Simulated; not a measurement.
# IrO2: response to strain, part 2 of 2

Aim: deform IrO2 (zz strain of +1 %) and compute stress, forces and field gradients with LAPW, PAW and all-electron datasets made for the crystal.

DFT PBEsol; a database cell (COD). «Crystal datasets» are all-electron PAW datasets made for this crystal. Earlier steps stand in the parts before.

### 5 Datasets made for this crystal

File input.yaml:

```yaml
crystal:
  lattice:
    - [4.499, 0.0, 0.0]
    - [0.0, 4.499, 0.0]
    - [0.0, 0.0, 3.17746]
  atoms:
    - { symbol: Ir, position: [0.0, 0.0, 0.0] }
    - { symbol: Ir, position: [0.5, 0.5, 0.5] }
    - { symbol: O, position: [0.311, 0.311, 0.0] }
    - { symbol: O, position: [0.189, 0.811, 0.5] }
    - { symbol: O, position: [0.689, 0.689, 0.0] }
    - { symbol: O, position: [0.811, 0.189, 0.5] }
kpoints:
  mp_grid: { grid: [8, 8, 11] }
scf:
  occupations: { method: fermi_dirac, width: 0.05 }
hamiltonian:
  xc: pbesol
  pseudopotentials: { kind: all_electron, datasets: crystal }
output:
  forces: true
  stress: true
  eigenvalues: true
  efg: { contact_densities: true }
```

Run with:

```console
dft run input.yaml --threads 2 --pin off --max-ram 8192MiB --backend cpu --events-out ev --progress --plain --runs-dir out
```

The log of the run:

```text
hamiltonian.pseudopotentials.datasets: crystal makes datasets for this crystal and solves the spheres of its atoms anew in each pass: cutoff 480.0 eV, the density's 1920.0 eV; for an error of 0.50 meV an atom under PBE, 3.0 meV for the cell; an energy difference from a run of another recipe may be off by several times the error for the cell, under r2SCAN by more, where some 0.1 meV an atom stays at smaller errors; O in spheres of 0.889 Å, 6 of its electrons in bands; Ir in spheres of 1.085 Å, 17 of its electrons in bands, 14 on its site; only band paths and densities of states list, in semicore columns, the levels of the semicore shells that are solved separately: 4f of Ir
band count auto-derived: 37 (N_el = 58.0; filled up to band 29; 35 by the electrons, moments and atoms)
Ir: output.efg is read without spin–orbit coupling, which moves field gradients at and beside such atoms by some per cent and up to a factor of two; PAW files take it under magnetization.noncollinear and magnetization.spin_orbit
Engine: dft
Pseudopotentials: kind: all_electron
Pseudopotential: Ir, paw, valence charge 31, recommended cutoff 480 eV (normal), Koelling and Harmon's equation, gaussian nucleus
Pseudopotential: O, paw, valence charge 6, recommended cutoff 480 eV (normal), Koelling and Harmon's equation, gaussian nucleus
Functional definition: PBEsol
  exchange = pbesol_x
  correlation = pbesol_c
Crystal: 6 atoms, lattice volume = 64.315 Å³
Basis set: ecut = 480 eV, 1519 PW (Γ), exchange–correlation on 72×72×48 points (8 copies of the dense FFT grid, shifted against one another)
Bands: 37, of which v1, the nominal top of the filled ones, is band 29 counted from 1 (28 counted from 0)
Symmetry: 16 space group operations
Space group: P42/mnm (ITA 136), of the structure as read, at distance tolerance 4.0e-5 Å
k-points: 90 of 704
Non-local potential: Ir, projectors of the file, l = 0: 2, l = 1: 2, l = 2: 1
Non-local potential: O, projectors of the file, l = 0: 1, l = 1: 2
PAW form: soft (Blöchl's): semilocal exchange-correlation on the pseudo side does not see the compensation charge
PAW one-centre angular grid: Ir, 590 points (default); XC on its mesh's 1739 points in the sphere
PAW one-centre angular grid: O, 110 points (default); XC on its mesh's 1905 points in the sphere
Initial density: superposition of atomic densities (neutral atoms: chi_scale 0, normalization atom)
Initial wavefunctions: pseudopotential atomic-orbital guess
Functional: x = pbesol(κ = 0.804, μ = 0.12345679012345678), c = pbesol(β = 0.046)
iter 1 solved again at ethr=5.29e-2 eV; its pass at ethr=1.00e-1 eV (dr2=3.07e1 eV) is discarded
SCF iter   1: F=—  HF=-977948.641981 eV  |F-HF|=—  |Δ(HF+E_count)|=         —  Δρ=2.20e-1  dr2=3.00e1  ethr=5.29e-2  ⟨swp⟩=2.1  Hψ=16688  notcnv=0
preconditioner: auto → Kerker (q_TF=auto, 2.682 Å⁻¹)  [metal: Δε(μ)=0.038 eV  Ē_g=13.474 eV  σ=0.050 eV  W_gap=0.19  n_scr=18 (ndim 8)  ℏωp=30.0 eV  f_vac=0.000  D(μ)=3.35/eV (n_scr^D=30)]
iter 2 solved again at ethr=2.43e-3 eV; its pass at ethr=5.17e-2 eV (dr2=1.41e0 eV) is discarded
SCF iter   2: F=—  HF=-977941.993194 eV  |F-HF|=—  |Δ(HF+E_count)|=    6.65e0  Δρ=6.47e-2  dr2=1.35e0  ethr=2.43e-3  ⟨swp⟩=3.4  Hψ=13830  notcnv=0  defer=8
SCF iter   3: F=—  HF=-977941.675826 eV  |F-HF|=—  |Δ(HF+E_count)|=   3.17e-1  Δρ=3.36e-2  dr2=2.27e-1  ethr=2.33e-3  ⟨swp⟩=3.2  Hψ=6925  notcnv=0  defer=4
SCF iter   4: F=—  HF=-977941.688062 eV  |F-HF|=—  |Δ(HF+E_count)|=   1.22e-2  Δρ=1.03e-2  dr2=2.49e-2  ethr=3.92e-4  ⟨swp⟩=4.1  Hψ=7325  notcnv=0  defer=15
SCF iter   5: F=—  HF=-977941.685963 eV  |F-HF|=—  |Δ(HF+E_count)|=   2.10e-3  Δρ=2.06e-3  dr2=3.52e-3  ethr=4.29e-5  ⟨swp⟩=3.4  Hψ=8253  notcnv=0  defer=6
SCF iter   6: F=—  HF=-977941.687976 eV  |F-HF|=—  |Δ(HF+E_count)|=   2.01e-3  Δρ=6.79e-4  dr2=2.50e-4  ethr=6.07e-6  ⟨swp⟩=2.3  Hψ=7238  notcnv=0  defer=2
SCF iter   7: F=—  HF=-977941.687998 eV  |F-HF|=—  |Δ(HF+E_count)|=   2.20e-5  Δρ=2.74e-4  dr2=6.17e-5  ethr=4.32e-7  ⟨swp⟩=3.0  Hψ=6277  notcnv=0
SCF iter   8: F=—  HF=-977941.688017 eV  |F-HF|=—  |Δ(HF+E_count)|=   1.89e-5  Δρ=7.66e-5  dr2=5.53e-6  ethr=1.06e-7  ⟨swp⟩=2.2  Hψ=6031  notcnv=0
SCF iter   9: F=—  HF=-977941.688019 eV  |F-HF|=—  |Δ(HF+E_count)|=   2.50e-6  Δρ=2.46e-5  dr2=4.09e-7  ethr=9.54e-9  ⟨swp⟩=3.0  Hψ=7057  notcnv=0
SCF iter  10: F=-977941.688019 eV  HF=-977941.688019 eV  |F-HF|=4.66e-9  |Δ(HF+E_count)|=   3.75e-7  Δρ=7.17e-6  dr2=2.39e-8  ethr=7.05e-10  ⟨swp⟩=3.0  Hψ=6976  notcnv=0  defer=1
SCF 1 converged in 10 iterations: F = -977941.688028 eV  dr2 = 2.39e-8
  Residual-converged pass: ⟨swp⟩=3.5  Hψ=7524  notcnv=0  max |occ|·‖R‖ = 6.6e-6 eV (tolerance 6.7e-6 eV)  dr2=2.39e-8  dr2_onsite=1.78e-8  max |Δocc| = 1.8e-9
SCF converged after 10 iterations
Free energy (F): -977941.688028 eV
Harris-Foulkes:  -977941.688028 eV  (|F-HF|=4.66e-9)
Internal energy: -977941.664603 eV  (E = F + TS)
E sigma→0 (E₀):  -977941.676315 eV
Entropy (-TS):   -0.023425 eV (-3.904 meV/atom)
Past the cutoff: the bands carry plane waves up to 1.75 times it, of which those up to 1.5 times it add -0.000240 eV an atom, each by itself; the spheres take 0.000140 eV an atom off the energy for waves past 1.75 times it
By the cutoff:   a pressure is off by up to 0.007 GPa (1.2 times the spheres' own share and the shells' term, over an atom's volume, and 0.004 GPa: a bound that held against runs at twice the plane waves)
Past the cutoffs: a stress includes 0.0033 GPa for waves and charges beyond them, in addition to the slope of what the spheres take
In the spheres:  the bands' charges fall short by 3.0e-7 e at most (sound up to 1e-3), those of shells solved beside the bands by 2.6e-8 e (sound up to 5e-4)
Fermi energy:    17.009457 eV
--- Per-component energies (eV) ---
  The terms above E_closure are by the made datasets' own strengths, without shells solved beside the bands.
--- Forces (eV/Å), atoms counted from 1 ---
  atom   1  Ir     0.00000000    -0.00000000     0.00000000
  atom   2  Ir     0.00000000     0.00000000     0.00000000
  atom   3  O     -0.26805049    -0.26805049     0.00000000
  atom   4  O      0.26805049    -0.26805049     0.00000000
  atom   5  O      0.26805049     0.26805049     0.00000000
  atom   6  O     -0.26805049     0.26805049     0.00000000
  max |Σ_I F_I| component: 5.55e-17 eV/Å
--- Stress (GPa, compression-positive) ---
       -5.610421       0.000000       0.000000
        0.000000      -5.610421       0.000000
        0.000000       0.000000      -5.227872
  P = ⅓ Tr σ = -5.4829 GPa (-54.829 kbar)
  It holds what live shells' own plane waves past their cutoff add
--- PAW observables at the nuclei: V_zz in 10²¹ V/m², potentials from the cell's mean, atoms counted from 1 ---
  atom   1  Ir V_zz =   -13.225015   η = 0.1007   by run symmetry: allowed
            electrostatic potential = -15779.868502 V   contact ρ = 11145648.364099 e/Å³
  atom   2  Ir V_zz =   -13.225015   η = 0.1007   by run symmetry: allowed
            electrostatic potential = -15779.868502 V   contact ρ = 11145648.364099 e/Å³
  atom   3  O  V_zz =    -9.489881   η = 0.1534   by run symmetry: allowed
            electrostatic potential = -628.175129 V   contact ρ = 2143.729150 e/Å³
  atom   4  O  V_zz =    -9.489881   η = 0.1534   by run symmetry: allowed
            electrostatic potential = -628.175129 V   contact ρ = 2143.729150 e/Å³
  atom   5  O  V_zz =    -9.489881   η = 0.1534   by run symmetry: allowed
            electrostatic potential = -628.175129 V   contact ρ = 2143.729150 e/Å³
  atom   6  O  V_zz =    -9.489881   η = 0.1534   by run symmetry: allowed
            electrostatic potential = -628.175129 V   contact ρ = 2143.729150 e/Å³
--- Band table (eV; the first three rows and the last of 90) ---
  k-point 0: bands = ["-76.3942", "-76.3926", "-33.3335", "-33.3335", "-33.2751", "-33.2597", "-33.0808", "-33.0808", "-4.1819", "-2.9773", "-1.8063", "-1.8063", "7.1249", "7.3761", "8.9104", "8.9104", "9.1318", "11.7666", "12.0918", "12.0918", "13.3309", "14.0681", "14.0681", "14.4422", "14.5653", "14.5653", "14.6127", "14.7639", "14.8874", "17.7189", "18.2432", "21.0321", "21.2598"]
  k-point 1: bands = ["-76.3940", "-76.3925", "-33.3328", "-33.3328", "-33.2833", "-33.2685", "-33.0798", "-33.0798", "-4.0997", "-2.9292", "-1.8556", "-1.8556", "7.2373", "7.4601", "8.9807", "8.9807", "9.2173", "11.4370", "12.1565", "12.1565", "12.8096", "13.5222", "13.5222", "14.5991", "14.6788", "14.7840", "14.9726", "15.1272", "15.1272", "17.9193", "18.1562", "21.0095", "21.0095"]
  k-point 2: bands = ["-76.3933", "-76.3920", "-33.3310", "-33.3310", "-33.3052", "-33.2923", "-33.0768", "-33.0768", "-3.8683", "-2.8058", "-1.9847", "-1.9847", "7.5619", "7.6939", "9.1742", "9.1742", "9.4711", "10.7083", "11.9192", "12.2903", "12.2903", "12.8876", "12.8876", "14.1491", "14.8616", "15.0626", "15.1904", "15.8396", "15.8396", "17.9060", "18.4154", "20.4682", "20.4682"]
  k-point 89: bands = ["-76.3909", "-76.3909", "-33.3719", "-33.3719", "-33.3257", "-33.3257", "-33.0678", "-33.0678", "-2.5959", "-2.5959", "-2.4842", "-2.4842", "8.6536", "8.6536", "9.0958", "9.0958", "9.5738", "9.5738", "11.3920", "11.3920", "12.7047", "12.7047", "13.6495", "13.6495", "15.1351", "15.1351", "15.7601", "15.7601", "16.5537", "16.5537", "19.2301", "19.2301", "20.1047"]
```

Wall time 55 s (2 threads of Arm Neoverse V2, shared host); peak memory 3 GiB.

Result: pressure -5.48 GPa; no gap; largest force 0.379 eV/Å; Vzz Ir1 -13.23 (η = 0.10), O3 -9.49 (η = 0.15) (10²¹ V/m²).

### 6 Side by side

Stress (GPa, compression positive):

```
          method     xx     yy     zz    yz    xz    xy
            LAPW  -5.61  -5.61  -5.23  0.00  0.00  0.00
             PAW  -5.67  -5.67  -5.35  0.00  0.00  0.00
crystal datasets  -5.61  -5.61  -5.23  0.00  0.00  0.00
```

Forces (eV/Å):

```
atom  LAPW x  LAPW y  LAPW z   PAW x   PAW y  PAW z  crystal datasets x  crystal datasets y  crystal datasets z
 Ir1   0.000   0.000   0.000   0.000   0.000  0.000               0.000               0.000               0.000
 Ir2   0.000   0.000   0.000   0.000   0.000  0.000               0.000               0.000               0.000
  O3  -0.268  -0.268   0.000  -0.265  -0.265  0.000              -0.268              -0.268               0.000
  O4   0.268  -0.268   0.000   0.265  -0.265  0.000               0.268              -0.268               0.000
  O5   0.268   0.268   0.000   0.265   0.265  0.000               0.268               0.268               0.000
  O6  -0.268   0.268   0.000  -0.265   0.265  0.000              -0.268               0.268               0.000
```

| method | pressure (GPa) | largest force (eV/Å) | Vzz Ir1 (10²¹ V/m²) | Vzz O3 (10²¹ V/m²) | SCF cycles, all passes |
| --- | --- | --- | --- | --- | --- |
| LAPW | -5.48 | 0.379 | – | – | 9 |
| PAW | -5.57 | 0.375 | -13.36 | -9.69 | 7 |
| crystal datasets | -5.48 | 0.379 | -13.23 | -9.49 | 10 |

### 7 What came out

What follows sums up all 2 parts.

| quantity | value |
| --- | --- |
| pressure | LAPW -5.48, PAW -5.57, crystal datasets -5.48 GPa |
| largest shear or deviatoric stress (LAPW) | 0.25 GPa |

What this shows: The largest part of the stress beyond the pressure is 0.25 GPa in size, in the zz component; the atoms are carried along and not relaxed. No run of the undeformed cell stands beside it, so the pressure holds what the given cell had before the change. PAW: stress within 0.12 GPa of LAPW, forces within 3 meV/Å. Crystal datasets: stress within 0.01 GPa of LAPW, forces within 1 meV/Å. Spin-orbit coupling is left out, though the cell holds Ir; in elements this heavy it can shift bands and gaps by tenths of an eV.
